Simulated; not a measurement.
Crystal: SiO2.

```
CELL_PARAMETERS angstrom
5.06052 0.00000 0.00000
-2.53026 4.38254 0.00000
0.00000 0.00000 5.54135
ATOMIC_POSITIONS crystal
Si 0.50000 0.00000 0.00000
Si 0.50000 0.50000 0.66667
Si 0.00000 0.50000 0.33333
O 0.20861 0.79139 0.16667
O 0.20861 0.41721 0.50000
O 0.41721 0.20861 0.83333
O 0.79139 0.20861 0.16667
O 0.79139 0.58279 0.50000
O 0.58279 0.79139 0.83333
```

The cell comes from a database or a generator and needn't be the stable form of this composition.

Program: an electronic-structure code. Alike in all runs: potentials or basis built-in PAW; no spin polarisation; cell as given.

**Question.** Order these runs on this cell by their band gap on the k mesh, lowest first.
A. level LDA; k mesh 6 × 6 × 6; cutoff (eV) 420; smearing fixed; level lda; run kind scf
B. level r2SCAN; k mesh 6 × 6 × 5; cutoff (eV) 500; smearing fermi-dirac 0.05 eV
C. level HSE06; k mesh 4 × 4 × 4; cutoff (eV) 420; smearing fermi-dirac 0.05 eV
D. level PBE0; k mesh 6 × 6 × 4; cutoff (eV) 420; smearing fixed; level pbe0; run kind scf
E. level PBEsol; k mesh 6 × 6 × 5; cutoff (eV) 420; smearing fermi-dirac 0.05 eV

**Answer.** A (5.45 eV), E (5.62 eV), B (6.30 eV), C (7.51 eV), D (8.27 eV).

Caveats: odd divisions of the mesh miss points on the zone boundary, where band edges often lie, so the gap on the mesh can be too wide (some runs).

A k mesh can miss the band edges.

Not every run made on this cell is shown here.

Run times: 5 timed runs behind this (inputs of 9 atoms) took 4.3 to 72 s of wall time each (median 16 s), on 2 to 4 threads of AMD EPYC 7R13 (Zen 3) or Arm Neoverse V2, plus one NVIDIA H100 GPU for 2 of the runs. Of these: LDA band structure, 4.3 s on 2 threads; PBE0 band structure, 72 s on one NVIDIA H100 GPU, with 2 threads. This isn't a like-for-like benchmark. The hosts were shared, so the times are rough. The program was a development build.
